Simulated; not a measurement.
Ag2S:

```
Ag S
1.0
     0.00000    3.12399    3.12399
     3.12399    0.00000    3.12399
     3.12399    3.12399    0.00000
Ag S
2 1
Direct
  0.25000 0.25000 0.25000
  0.75000 0.75000 0.75000
  0.00000 0.00000 0.00000
```

The cell is a database's computed one.

Base run:

```yaml
Program: an electronic-structure code
Functional: r2SCAN
Potentials_or_basis: built-in PAW
Cutoff: "500 eV (not typed: the program's choice for these potentials)"
k_mesh: 7 × 7 × 7
Occupations: fermi-dirac, width 0.05 eV
Spin: no spin polarisation
```

Its results: band gap on the k mesh none (metal or under the smearing width); pressure -1.8 GPa.

Problem. After a change of settings the same cell gave: band gap on the k mesh none (metal or under the smearing width); pressure 4.9 GPa. Which change was it?
A. functional from r2SCAN to BLYP; cutoff from 500 eV (not typed: the program's choice for these potentials) to 420 eV (not typed: the program's choice for these potentials)
B. functional from r2SCAN to LDA; cutoff from 500 eV (not typed: the program's choice for these potentials) to 420 eV (not typed: the program's choice for these potentials)
C. functional from r2SCAN to revPBE; cutoff from 500 eV (not typed: the program's choice for these potentials) to 420 eV (not typed: the program's choice for these potentials)
D. functional from r2SCAN to RPBE; cutoff from 500 eV (not typed: the program's choice for these potentials) to 420 eV (not typed: the program's choice for these potentials)

Solution. A.

Caveats: the PAW data sets come from PBE, with cores solved anew for the run's functional, which leaves a small shift of forces and pressure.

Time and hardware: 9 timed runs behind this (inputs of 3 atoms) took 0.34 to 2.3 s of wall time each (median 1.4 s), on 2 threads of AMD EPYC 9R45 (Zen 5) or Intel Xeon Platinum 8488C (Sapphire Rapids). Among them: PBE single point (2 runs), 0.34 to 0.65 s each; RPBE band structure, 1 s; BLYP band structure, 1.1 s; LDA band structure, 1.6 s; PBE band structure, 2.1 s; r2SCAN band structure, 2.1 s. This isn't a like-for-like benchmark. The hosts were shared with other jobs. The program was a development build.
